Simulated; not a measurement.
# TaRu (P4/mmm): notebook

The runs below take TaRu through single point, equation of state, with PBEsol.

Everything below comes from runs of the program. Logs are shortened: lines on timing, memory, paths and dates and some standing lists are left out, and cuts for length are marked.

### 1 Starting point

It takes space group P4/mmm (No. 123, tetragonal). Conventional cell: a = 3.053 Å, b = 3.053 Å, c = 3.389 Å, α = 90.00°, β = 90.00°, γ = 90.00°. Ta (site symmetry 4/mmm) is surrounded by 8 Ru at 2.74 Å and 4 Ta at 3.05 Å. Around Ru (site symmetry 4/mmm) lie 8 Ta at 2.74 Å and 4 Ru at 3.05 Å.

### 2 Single point, PBEsol, 14.85 Å³/atom (volume scaled by 0.94)

input.yaml

```yaml
crystal:
  lattice:
    - [2.9906763899, 0.0, 0.0]
    - [0.0, 2.9906763899, 0.0]
    - [0.0, 0.0, 3.3198173224]
  atoms:
    - { symbol: Ta, position: [0.5, 0.5, 0.5] }
    - { symbol: Ru, position: [0.0, 0.0, 0.0] }
kpoints:
  mp_grid: { grid: [9, 9, 8] }
scf:
  occupations: { method: fermi_dirac, width: 0.05 }
hamiltonian:
  xc: pbesol
  pseudopotentials: { kind: all_electron, lapw: { basis_error: 0.001 } }
output:
  forces: true
  stress: true
  eigenvalues: true
```

Potentials or basis: all-electron LAPW, scalar-relativistic.

Started as:

```
$ dft run input.yaml --threads 1 --pin off --max-ram 3072MiB --backend cpu --events-out ev --progress --plain --runs-dir out
```

The program printed:

```text
Warning: RAYON_NUM_THREADS=1 ignored (pool sized by the plan → 1); use --threads N
LAPW: plane waves up to 8.698 Å⁻¹, error target 1.0e-3 eV per atom; small_component_spin mean_spin; Ru in spheres of 1.309 Å, 32 of its electrons in bands, Dirac shells []; Ta in spheres of 1.379 Å, 43 of its electrons in bands, Dirac shells [] (how accurate: hamiltonian.pseudopotentials.lapw.basis_error, Limitations)
Engine: dft, x86_64-unknown-linux-gnu
Pseudopotentials: kind: all_electron
Pseudopotential: Ta, LAPW, valence charge 43, lapw/all_electron/scalar/gaussian/Ta, Koelling and Harmon's equation, gaussian nucleus
Pseudopotential: Ru, LAPW, valence charge 32, lapw/all_electron/scalar/gaussian/Ru, Koelling and Harmon's equation, gaussian nucleus
Functional definition: PBEsol
  exchange = pbesol_x
  correlation = pbesol_c
Crystal: 2 atoms, lattice volume = 29.693 Å³
Basis set: ecut = 288.2583386749558 eV, 329 PW (Γ), exchange–correlation at level 2
Bands: 45, of which v1, the nominal top of the filled ones, is band 38 counted from 1 (37 counted from 0)
Symmetry: 16 space group operations
Space group: P4/mmm (ITA 123), of the structure as read, at distance tolerance 3.1e-5 Å
k-points: 75 of 648
Non-local potential: Ta, projectors of the file, none
Non-local potential: Ru, projectors of the file, none
Initial density: superposition of atomic densities (chi_scale 0.1, normalization cell, long waves kept (reshape's long-wave potential 0.00 eV rms))
Initial wavefunctions: plane waves of lowest kinetic energy (no species holds an atomic orbital)
Functional: x = pbesol(κ = 0.804, μ = 0.12345679012345678), c = pbesol(β = 0.046)
iter 1 solved again at ethr=1.66e-3 eV; its pass at ethr=1.00e-1 eV (dr2=1.25e0 eV) is discarded
SCF iter   1: F=—  HF=-547677.967679 eV  |F-HF|=—  |Δ(HF+E_count)|=         —  Δρ=6.25e-2  dr2=1.25e0  ethr=1.66e-3  ⟨swp⟩=2.0  Hψ=20189  notcnv=0
preconditioner: auto → Kerker (q_TF=auto, 3.184 Å⁻¹)  [metal: Δε(μ)=0.015 eV  Ē_g=25.437 eV  σ=0.050 eV  W_gap=0.08  n_scr=18 (ndim 8)  ℏωp=42.6 eV  f_vac=0.000  D(μ)=2.12/eV (n_scr^D=26)]
SCF iter   2: F=—  HF=-547678.044692 eV  |F-HF|=—  |Δ(HF+E_count)|=   7.70e-2  Δρ=7.38e-2  dr2=2.94e0  ethr=1.66e-3  ⟨swp⟩=2.5  Hψ=10087  notcnv=0
SCF iter   3: F=—  HF=-547676.988293 eV  |F-HF|=—  |Δ(HF+E_count)|=    1.06e0  Δρ=2.11e-2  dr2=1.52e-1  ethr=1.66e-3  ⟨swp⟩=2.0  Hψ=9300  notcnv=0
SCF iter   4: F=—  HF=-547676.935705 eV  |F-HF|=—  |Δ(HF+E_count)|=         —  Δρ=7.67e-3  dr2=2.23e-2  ethr=2.03e-4  ⟨swp⟩=2.0  Hψ=10309  notcnv=0
the basis was enlarged: its passes take 361.5 KiB over the memory plan, 1 of 1 planned eigensolver slots
SCF iter   5: F=—  HF=-547676.926878 eV  |F-HF|=—  |Δ(HF+E_count)|=   8.83e-3  Δρ=5.20e-3  dr2=7.43e-3  ethr=2.97e-5  ⟨swp⟩=2.0  Hψ=9982  notcnv=0
SCF iter   6: F=—  HF=-547676.929102 eV  |F-HF|=—  |Δ(HF+E_count)|=   2.22e-3  Δρ=3.02e-3  dr2=2.62e-3  ethr=9.91e-6  ⟨swp⟩=2.0  Hψ=9981  notcnv=0
SCF iter   7: F=—  HF=-547676.927787 eV  |F-HF|=—  |Δ(HF+E_count)|=   1.31e-3  Δρ=1.80e-3  dr2=1.46e-3  ethr=3.50e-6  ⟨swp⟩=2.0  Hψ=9982  notcnv=0
iter 8 solved again at ethr=3.22e-8 eV; its pass at ethr=1.94e-6 eV (dr2=2.42e-5 eV) is discarded
SCF iter   8: F=—  HF=-547676.927299 eV  |F-HF|=—  |Δ(HF+E_count)|=   4.88e-4  Δρ=4.03e-4  dr2=2.42e-5  ethr=3.22e-8  ⟨swp⟩=2.0  Hψ=16889  notcnv=0
SCF iter   9: F=—  HF=-547676.927284 eV  |F-HF|=—  |Δ(HF+E_count)|=   1.47e-5  Δρ=1.42e-4  dr2=4.91e-6  ethr=3.22e-8  ⟨swp⟩=2.0  Hψ=9982  notcnv=0
SCF iter  10: F=—  HF=-547676.927285 eV  |F-HF|=—  |Δ(HF+E_count)|=   1.25e-6  Δρ=1.08e-4  dr2=6.69e-6  ethr=6.55e-9  ⟨swp⟩=2.0  Hψ=9982  notcnv=0
SCF iter  11: F=—  HF=-547676.927284 eV  |F-HF|=—  |Δ(HF+E_count)|=   1.56e-6  Δρ=2.85e-5  dr2=4.56e-7  ethr=6.55e-9  ⟨swp⟩=2.0  Hψ=9982  notcnv=0
SCF iter  12: F=-547676.927284 eV  HF=-547676.927284 eV  |F-HF|=4.68e-8  |Δ(HF+E_count)|=   4.82e-8  Δρ=9.62e-6  dr2=4.62e-8  ethr=6.08e-10  ⟨swp⟩=2.0  Hψ=9982  notcnv=0
SCF 1 converged in 12 iterations: F = -547676.927284 eV  dr2 = 4.62e-8
SCF converged after 12 iterations
Free energy (F): -547676.927284 eV
Harris-Foulkes:  -547676.927284 eV  (|F-HF|=4.68e-8)
Internal energy: -547676.906440 eV  (E = F + TS)
E sigma→0 (E₀):  -547676.916862 eV
Entropy (-TS):   -0.020844 eV (-10.422 meV/atom)
Fermi energy:    27.674962 eV
--- Per-component energies (eV) ---
  E_band       = -8900.829695
  E_kinetic    = 601898.391654
  E_xc         = -12077.195175
  E_electrostatic = -1137498.102919  (all electrons and nuclei)
  E_smearing   = -0.020844  (= −TS)
  E_closure    = 0.000000  (closes the sum)
  E_atoms      = -547655.755643  (free atoms, spherical and without spin; not in F)
  Σ components = -547676.927284   (vs F -547676.927284, Δ=0.00e0)
  Basis errors (estimates in eV, not in F): energy 2.6e-4 per atom: plane waves 2.2e-4 (1.1e-4 summed), levels above the bands 2.7e-97, relativity 4.0e-8, radial functions 4.4e-5, core shells 7.1e-8; eigenvalues (radial functions only) 4.6e-6; not estimated: angular momenta, meshes, grids; target (lapw.basis_error) 1.0e-3; muffin-tin radii Ru 1.309 Å, Ta 1.379 Å
--- Forces (eV/Å), atoms counted from 1 ---
  atom   1  Ta    -0.00000000     0.00000000     0.00000000
  atom   2  Ru    -0.00000000     0.00000000     0.00000000
  max |Σ_I F_I| component: 2.52e-29 eV/Å
--- Stress (GPa, compression-positive) ---
       12.583599       0.000000       0.000000
        0.000000      12.583599       0.000000
        0.000000       0.000000      13.233410
  P = ⅓ Tr σ = 12.8002 GPa (128.002 kbar)
--- Band table (eV; the first three rows and the last of 75) ---
  k-point 0: bands = ["-415.8042", "-415.7780", "-415.7780", "-367.5015", "-367.5015", "-367.5013", "-242.1619", "-242.1484", "-242.1269", "-242.1269", "-242.0997", "-189.2908", "-189.2834", "-189.2796", "-189.2721", "-189.2721", "-45.3220", "-40.5745", "-15.3855", "-15.2982", "-15.2982", "-7.0272", "-6.8635", "-6.8635", "7.6343", "7.6343", "7.6354", "7.6421", "7.6533", "7.6549", "7.6549", "18.6297", "21.2397", "21.4926", "25.0650", "25.0650", "26.0083", "28.0922", "29.5561", "32.3432", "32.4717", "32.4717", "34.5392", "37.3808", "37.3808"]
  k-point 1: bands = ["-415.8042", "-415.7780", "-415.7780", "-367.5015", "-367.5015", "-367.5013", "-242.1619", "-242.1484", "-242.1269", "-242.1269", "-242.0997", "-189.2908", "-189.2834", "-189.2796", "-189.2721", "-189.2721", "-45.3209", "-40.5745", "-15.3915", "-15.2957", "-15.2957", "-7.0660", "-6.8662", "-6.8662", "7.6330", "7.6347", "7.6347", "7.6411", "7.6527", "7.6552", "7.6552", "18.9532", "21.4717", "21.6528", "25.1177", "25.1177", "26.0985", "27.6960", "29.5096", "31.5984", "31.5984", "32.1435", "33.7049", "38.6004", "38.6004"]
  k-point 2: bands = ["-415.8042", "-415.7780", "-415.7780", "-367.5015", "-367.5015", "-367.5013", "-242.1619", "-242.1484", "-242.1269", "-242.1269", "-242.0997", "-189.2908", "-189.2834", "-189.2796", "-189.2721", "-189.2721", "-45.3182", "-40.5744", "-15.4056", "-15.2898", "-15.2898", "-7.1587", "-6.8728", "-6.8728", "7.6275", "7.6354", "7.6354", "7.6389", "7.6513", "7.6562", "7.6562", "19.8519", "22.0544", "22.1195", "25.2825", "25.2825", "26.3374", "26.7135", "29.1882", "30.1284", "30.1284", "31.6509", "32.1596", "41.0739", "41.0739"]
  k-point 74: bands = ["-415.8042", "-415.7780", "-415.7780", "-367.5015", "-367.5015", "-367.5013", "-242.1619", "-242.1484", "-242.1269", "-242.1269", "-242.0997", "-189.2908", "-189.2834", "-189.2796", "-189.2721", "-189.2721", "-45.2836", "-40.5161", "-15.4620", "-15.4599", "-15.3953", "-7.3619", "-7.3575", "-7.1709", "7.6301", "7.6302", "7.6380", "7.6395", "7.6487", "7.6489", "7.6686", "23.5198", "23.7065", "24.0198", "24.4802", "24.7925", "24.8467", "27.2321", "28.0918", "31.6240", "32.8082", "35.9793", "36.1636", "37.9656", "38.3579"]
```

Wall time 37 s (1 thread of AMD EPYC 7R43 (Zen 3), shared host); peak memory 0.53 GiB.

Results:

```
Free energy            : -547676.9273 eV
Pressure               : 12.8 GPa
Band gap on the k mesh : none (metal or under the smearing width)
```

### 3 Single point, PBEsol, 15.16 Å³/atom (volume scaled by 0.96)

Changes to input.yaml since step 2:

```diff
@@ -2,5 +2,5 @@
   lattice:
-    - [2.9906763899, 0.0, 0.0]
-    - [0.0, 2.9906763899, 0.0]
-    - [0.0, 0.0, 3.3198173224]
+    - [3.0117381852, 0.0, 0.0]
+    - [0.0, 3.0117381852, 0.0]
+    - [0.0, 0.0, 3.343197088]
   atoms:
```

Potentials or basis: all-electron LAPW, scalar-relativistic.

Started as:

```
$ dft run input.yaml --threads 1 --pin off --max-ram 3072MiB --backend cpu --events-out ev --progress --plain --runs-dir out
```

Run time: 38 s. Hardware: 1 thread of AMD EPYC 7R43 (Zen 3), shared host; peak memory 0.5 GiB.

The run converged. Its results:

| Quantity | Value |
| --- | --- |
| Free energy | -547676.9646 eV |
| Pressure | 6.2 GPa |
| Band gap on the k mesh | none (metal or under the smearing width) |

### 4 Single point, PBEsol, 15.48 Å³/atom (volume scaled by 0.98)

Changes to input.yaml since step 3:

```diff
@@ -2,5 +2,5 @@
   lattice:
-    - [3.0117381852, 0.0, 0.0]
-    - [0.0, 3.0117381852, 0.0]
-    - [0.0, 0.0, 3.343197088]
+    - [3.0325094497, 0.0, 0.0]
+    - [0.0, 3.0325094497, 0.0]
+    - [0.0, 0.0, 3.3662543482]
   atoms:
```

Started as:

```
$ dft run input.yaml --threads 1 --pin off --max-ram 3072MiB --backend cpu --events-out ev --progress --plain --runs-dir out
```

It took 43 s on 1 thread of AMD EPYC 7R43 (Zen 3), shared host; peak memory 0.5 GiB.

It converged, with:

```
Free energy            : -547676.9773 eV
Pressure               : 0.3 GPa
Band gap on the k mesh : none (metal or under the smearing width)
```

### 5 Single point, PBEsol, 15.79 Å³/atom

Changes to input.yaml since step 4:

```diff
@@ -2,5 +2,5 @@
   lattice:
-    - [3.0325094497, 0.0, 0.0]
-    - [0.0, 3.0325094497, 0.0]
-    - [0.0, 0.0, 3.3662543482]
+    - [3.053, 0.0, 0.0]
+    - [0.0, 3.053, 0.0]
+    - [0.0, 0.0, 3.389]
   atoms:
```

Started as:

```
$ dft run input.yaml --threads 1 --pin off --max-ram 3072MiB --backend cpu --events-out ev --progress --plain --runs-dir out
```

Run time: 35 s. Hardware: 1 thread of AMD EPYC 7R43 (Zen 3), shared host; peak memory 0.51 GiB.

Results (log left out):

| Quantity | Value |
| --- | --- |
| Free energy | -547676.9679 eV |
| Pressure | -5.0 GPa |
| Band gap on the k mesh | none (metal or under the smearing width) |

### 6 Single point, PBEsol, 16.11 Å³/atom (volume scaled by 1.02)

Changes to input.yaml since step 5:

```diff
@@ -2,5 +2,5 @@
   lattice:
-    - [3.053, 0.0, 0.0]
-    - [0.0, 3.053, 0.0]
-    - [0.0, 0.0, 3.389]
+    - [3.0732191323, 0.0, 0.0]
+    - [0.0, 3.0732191323, 0.0]
+    - [0.0, 0.0, 3.4114443627]
   atoms:
```

Potentials or basis: all-electron LAPW, scalar-relativistic.

Started as:

```
$ dft run input.yaml --threads 1 --pin off --max-ram 3072MiB --backend cpu --events-out ev --progress --plain --runs-dir out
```

It took 42 s on 1 thread of AMD EPYC 7R43 (Zen 3), shared host; peak memory 0.49 GiB.

Results (log left out):

| Item | Value |
| --- | --- |
| Free energy | -547676.9388 eV |
| Pressure | -9.7 GPa |
| Band gap on the k mesh | none (metal or under the smearing width) |

### 7 Single point, PBEsol, 16.43 Å³/atom (volume scaled by 1.04)

Changes to input.yaml since step 6:

```diff
@@ -2,5 +2,5 @@
   lattice:
-    - [3.0732191323, 0.0, 0.0]
-    - [0.0, 3.0732191323, 0.0]
-    - [0.0, 0.0, 3.4114443627]
+    - [3.0931756599, 0.0, 0.0]
+    - [0.0, 3.0931756599, 0.0]
+    - [0.0, 0.0, 3.4335972195]
   atoms:
```

Started as:

```
$ dft run input.yaml --threads 1 --pin off --max-ram 3072MiB --backend cpu --events-out ev --progress --plain --runs-dir out
```

Wall time 31 s (1 thread of AMD EPYC 7R43 (Zen 3), shared host); peak memory 0.47 GiB.

Results (log left out):

| Item | Value |
| --- | --- |
| Free energy | -547676.8919 eV |
| Pressure | -14.0 GPa |
| Band gap on the k mesh | none (metal or under the smearing width) |

### 8 Single point, PBEsol, 16.74 Å³/atom (volume scaled by 1.06)

Changes to input.yaml since step 7:

```diff
@@ -2,5 +2,5 @@
   lattice:
-    - [3.0931756599, 0.0, 0.0]
-    - [0.0, 3.0931756599, 0.0]
-    - [0.0, 0.0, 3.4335972195]
+    - [3.1128779469, 0.0, 0.0]
+    - [0.0, 3.1128779469, 0.0]
+    - [0.0, 0.0, 3.4554678552]
   atoms:
```

Started as:

```
$ dft run input.yaml --threads 1 --pin off --max-ram 3072MiB --backend cpu --events-out ev --progress --plain --runs-dir out
```

Wall time 32 s (1 thread of AMD EPYC 7R43 (Zen 3), shared host); peak memory 0.49 GiB.

It converged, with:

```yaml
Free_energy: -547676.8290 eV
Pressure: -17.8 GPa
Band_gap_on_the_k_mesh: none (metal or under the smearing width)
```

### 9 Equation of state, PBEsol

Potentials or basis: all-electron LAPW, scalar-relativistic.

This step only gathers the single runs of the series.

What came out:

- Equilibrium volume: 15.50 Å³/atom
- Bulk modulus at fixed shape and positions: 272 GPa
- Pressure derivative of the bulk modulus: 4.3

Energy against volume, from the lowest point:
```csv
volume (Å³/atom),energy (meV/atom)
14.846,25.00
15.162,6.36
15.478,0.00
15.794,4.66
16.110,19.23
16.426,42.70
16.742,74.15
```

Caveat: the cell was scaled at fixed shape and fractional positions, which overstates the stiffness of a crystal with free parameters, most of all of layers and chains. Spin-orbit coupling is left out, which matters for the levels of Ta.
